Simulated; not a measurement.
**TiPbO3 (101): surface energy and levels**

The task, for TiPbO3: cut the (101) surface, relax it and get its surface energy and levels.

Program: an electronic-structure code. Level of theory: DFT PBE, scalar-relativistic, plane waves, PAW. These are calculated values, not measurements.

2 further runs of the same task are left out: 2 set aside as unsound or not needed. Runs told in other sessions of the task aren't counted.

## Step 1: The starting structure

The structure is tetragonal, space group P4mm (No. 99). Conventional cell: a = 3.839 Å, b = 3.839 Å, c = 4.779 Å, α = 90.00°, β = 90.00°, γ = 90.00°. Around Ti (site symmetry 4mm) lie 5 O at 1.74 to 1.99 Å. Pb (site symmetry 4mm) is surrounded by 4 O at 2.48 Å. O (site symmetry 4mm) has 1 Ti at 1.74 Å in its first shell of neighbours. Around O (site symmetry 2mm) lie 2 Ti at 1.99 Å and 2 Pb at 2.48 Å.

Coordinates:

```cif
data_structure
_symmetry_space_group_name_H-M 'P 1'
_symmetry_Int_Tables_number 1
_cell_length_a 3.8394
_cell_length_b 3.8394
_cell_length_c 4.7790
_cell_angle_alpha 90.000
_cell_angle_beta 90.000
_cell_angle_gamma 90.000
_cell_volume 70.45
loop_
_atom_site_label
_atom_site_type_symbol
_atom_site_fract_x
_atom_site_fract_y
_atom_site_fract_z
_atom_site_occupancy
Ti1 Ti 0.50000 0.50000 0.51640 1
Pb1 Pb 0.00000 0.00000 0.95751 1
O1 O 0.50000 0.50000 0.15229 1
O2 O 0.50000 0.00000 0.62750 1
O3 O 0.00000 0.50000 0.62750 1
```

It is the result of an earlier relaxation at this level (volume 14.09 Å³/atom; gap on the mesh: 1.97 eV).

## Step 2: Band edges and mean potential of the bulk

The input, input.yaml:

```yaml
crystal:
  lattice:
    - [3.839364578, 0.0, 0.0]
    - [0.0, 3.839364578, 0.0]
    - [0.0, 0.0, 4.7789540064]
  atoms:
    - { symbol: Ti, position: [0.5, 0.5, 0.5163978036] }
    - { symbol: Pb, position: [0.0, 0.0, -0.0424875436] }
    - { symbol: O, position: [0.5, 0.5, 0.1522906765] }
    - { symbol: O, position: [0.5, 0.0, 0.6274995318] }
    - { symbol: O, position: [0.0, 0.5, 0.6274995318] }
basis:
  ecutwfc: 420
kpoints:
  mp_grid: { grid: [8, 8, 6] }
  band_path: { path: [VBM, CBM], npoints: 2 }
hamiltonian:
  xc: pbe
scf:
  occupations: { method: gaussian, width: 0.02 }
output:
  forces: true
  stress: true
  eigenvalues: true
```

Started as:

```console
dft run input.yaml --threads 4 --pin off --max-ram 9216MiB --backend cpu --events-out ev --progress --plain --runs-dir out
```

Output, shortened:

```text
[...]
SCF converged after 8 iterations
Free energy (F): -16112.556802 eV
[...]
E sigma→0 (E₀):  -16112.556802 eV
Fermi energy:    9.802323 eV
[...]
--- Forces (eV/Å), atoms counted from 1 ---
  atom   1  Ti     0.00000000     0.00000000    -0.00116833
  atom   2  Pb     0.00000000     0.00000000     0.00020157
  atom   3  O      0.00000000     0.00000000     0.00130355
  atom   4  O      0.00000000    -0.00000000    -0.00019869
  atom   5  O     -0.00000000    -0.00000000    -0.00019869
[...]
--- Stress (GPa, compression-positive) ---
       -0.008472       0.000000       0.000000
        0.000000      -0.008472      -0.000000
        0.000000      -0.000000       0.016076
  P = ⅓ Tr σ = -0.0003 GPa (-0.003 kbar)
--- Band table (eV; the first three rows and the last of 60) ---
  k-point 0: bands = ["-47.8463", "-24.2814", "-24.0768", "-24.0768", "-9.1101", "-8.1791", "-7.7978", "-6.7447", "-6.7447", "-6.7098", "-6.6935", "-6.5251", "2.1258", "4.9861", "4.9861", "5.8203", "6.2338", "6.2338", "6.4671", "6.6642", "7.6454", "7.6454", "10.7895", "12.6548", [...]
[...]
```

Wall time 8.3 s (4 threads of Arm Neoverse V1, shared host); peak memory 0.42 GiB.

It gives the reference energy and the valence top over the mean potential, needed to line up the bands later. Its energy with the smearing taken to zero: -3222.5114 eV/atom.

## Step 3: The (101) slab

Miller indices refer to the conventional cell of the relaxed bulk, P4mm (No. 99): a = 3.839 Å, b = 3.839 Å, c = 4.779 Å, α = 90.00°, β = 90.00°, γ = 90.00°.


The slab as cut. Layers, bottom to top:

```
plane  atoms per cell  height over the lowest (Å)
    1           TiPbO                        0.00
    2              O2                        1.81
    3           TiPbO                        2.99
    4              O2                        4.81
    5           TiPbO                        5.99
    6              O2                        7.80
    7           TiPbO                        8.98
    8              O2                       10.79
```

(Part 1 of 3 ends here.)
